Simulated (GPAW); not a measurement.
A run of GPAW 26.7.0 is set up as follows.

run.py

```python
from ase import Atoms
from ase.filters import FrechetCellFilter
from ase.io import write
from ase.optimize import BFGS
from ase.units import GPa
from gpaw import GPAW, PW

atoms = Atoms(['Ru', 'Nb'],
              cell=[[3.0, 0.0, 0.0],
                    [0.0, 3.0, 0.0],
                    [0.0, 0.0, 3.38]],
              scaled_positions=[[0.5, 0.5, 0.5],
                                [0.0, 0.0, 0.0]],
              pbc=True)

calc = GPAW(mode=PW(600),
            xc='LDA',
            kpts={'size': (9, 9, 8), 'gamma': True},
            occupations={'name': 'fermi-dirac', 'width': 0.05},
            nbands=28,
            convergence={'density': 1e-05, 'forces': 0.0001},
            maxiter=150,
            txt='gpaw.txt')
atoms.calc = calc
opt = BFGS(FrechetCellFilter(atoms, scalar_pressure=10 * GPa), trajectory='relax.traj', logfile='-')
done = opt.run(fmax=0.02, steps=60)
calc.write('gs.gpw')
write('result.traj', atoms)
print('Converged:', done)
print('Cell:', atoms.cell.cellpar().round(4))
print('Volume:', round(atoms.get_volume(), 4))
print(atoms.get_scaled_positions().round(5))
```

Potentials or basis: the program's PAW data sets (release 1.2.1) made for this functional, pw.

The run is started by

```console
$ OMP_NUM_THREADS=1 python run.py
```

Task: What does it give for the band gap on the k mesh?

Result: None (metal or under the smearing width).

Task: Estimate the space group after relaxing (to 0.05 Å).

Result: P4/mmm (No. 123).

The path:
```tsv
step	energy change (eV)	largest force (eV/Å)	pressure (GPa)	volume (Å³)
1	0.0000	0.0000	-1.79	30.42
2	0.0065	0.0000	4.71	29.70
3	0.0322	0.0000	10.28	29.15
4	0.0308	0.0000	10.05	29.17
5	0.0274	0.0000	9.60	29.21
6	0.0261	0.0000	9.51	29.23
7	0.0272	0.0000	9.76	29.20
8	0.0284	0.0000	9.95	29.19
```

Caveat: the real-space grid changes only in steps as the cell moves. Zero-point motion and thermal expansion aren't in these numbers.

The LDA cell relaxation behind this (2 atoms in its input) took 4.8 min on one thread of Arm Neoverse V1. The host was shared, so the time is rough.
